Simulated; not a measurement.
## LaBPd₃, one cell by several methods

```yaml
crystal:
  lattice:
    - [4.22900, 0.00000, 0.00000]
    - [0.00000, 4.22900, 0.00000]
    - [0.00000, 0.00000, 4.22900]
  atoms:
    - { symbol: La, position: [0.00000, 0.00000, 0.00000] }
    - { symbol: B, position: [0.50000, 0.50000, 0.50000] }
    - { symbol: Pd, position: [0.00000, 0.50000, 0.50000] }
    - { symbol: Pd, position: [0.50000, 0.00000, 0.50000] }
    - { symbol: Pd, position: [0.50000, 0.50000, 0.00000] }
```

Atoms are numbered in the order listed.

Conventional cell: a = 4.229 Å, b = 4.229 Å, c = 4.229 Å, α = 90.00°, β = 90.00°, γ = 90.00°. La (atom 1) is surrounded by 12 Pd at 2.99 Å. Around B (atom 2) lie 6 Pd at 2.11 Å. Pd (atom 3) has 2 B at 2.11 Å as nearest neighbours.

The geometry is COD entry 1511207, unchecked; take it as a test cell.

Spin polarisation is left out, and whether a magnetic state lies lower isn't shown here.

Spin–orbit coupling is left out, though it moves levels of the heavy atoms by tenths of an eV or more.

Methods: DFT, PBE, PAW with the program's default frozen-core files, scalar-relativistic; DFT, PBE, all-electron PAW with datasets made for the crystal, scalar-relativistic; DFT, PBE, all-electron LAPW, scalar-relativistic.

For PAW: a Γ-centred 7×7×7 k mesh, Fermi–Dirac smearing of 0.05 eV, cutoff 420 eV, no spin polarisation. The crystal-made all-electron datasets (AE datasets) take a cutoff of 320 eV at this cell. LAPW targets a basis error of 1 meV/atom. The runs share mesh, smearing and spin set-up. Plane-wave (PAW) pressures include the program's estimate of the Pulay term.

Stress and pressure are positive in compression.

Spin–orbit coupling is left out, which moves gradients at and beside heavy atoms by some per cent and at worst by a factor of two.

In a metal, gradients converge slowly with the k mesh: the values move by tens of per cent from one mesh to another, at times in sign, so only the comparison on one mesh counts.

Levels count from the Fermi level.

```tsv
quantity	PAW	AE datasets	LAPW
pressure (GPa)	21.70	21.70	21.71
highest filled level at R (eV)	-2.108	-2.108	-2.108
lowest empty level at R (eV)	0.131	0.131	0.131
highest filled level at M (eV)	-0.216	-0.216	-0.216
lowest empty level at M (eV)	1.850	1.849	1.849
field gradient Vzz at Pd3 (10²¹ V/m²)	-12.16	-11.60	–
```

PAW's pressure differs from the LAPW value by about 0.01 GPa or less.

Run times: 3 timed runs behind this (inputs of 5 atoms) took 22 to 32 s of wall time each, on 2 threads (processor not recorded). The program was a development build.
